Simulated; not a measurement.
Runs of the program on TiO2. The structure is trigonal, space group R-3m (No. 166). Conventional cell: a = 2.995 Å, b = 2.995 Å, c = 20.945 Å, α = 90.00°, β = 90.00°, γ = 120.00°. Ti (site symmetry -3m) has 6 O at 1.98 Å as nearest neighbours. O (site symmetry 3m) is surrounded by 3 Ti at 1.98 Å. Measurements of this composition are mostly on another form, of space group No. 141.

```tsv
level	cutoff (eV)	gap on the mesh (eV)	pressure (GPa)	largest force (eV/Å)
LDA	364	2.62	-7.5	(b)
r2SCAN	364	(c)	-3.4	0.45
PBE	364	2.69	-0.7	(a)
PBEsol	365	2.67	-4.3	0.44
```

Alike in all rows: task band structure; potentials or basis all-electron LAPW, scalar-relativistic; no spin polarisation; cell as given; k mesh 10 × 10 × 10; smearing fermi-dirac 0.05 eV; basis error allowed 0.002 eV/atom.

Problem. Estimate the missing entries.

Solution. (a) 0.09; (b) 0.82; (c) 3.06.

A k mesh can miss the band edges.

Time and hardware: 4 timed runs behind this (inputs of 3 atoms) needed 84 to 96 s of wall time each, on 2 threads of Intel Xeon at 2.5 GHz (Skylake/Cascade Lake). The hosts were shared, so the times are rough. The program was a development build.
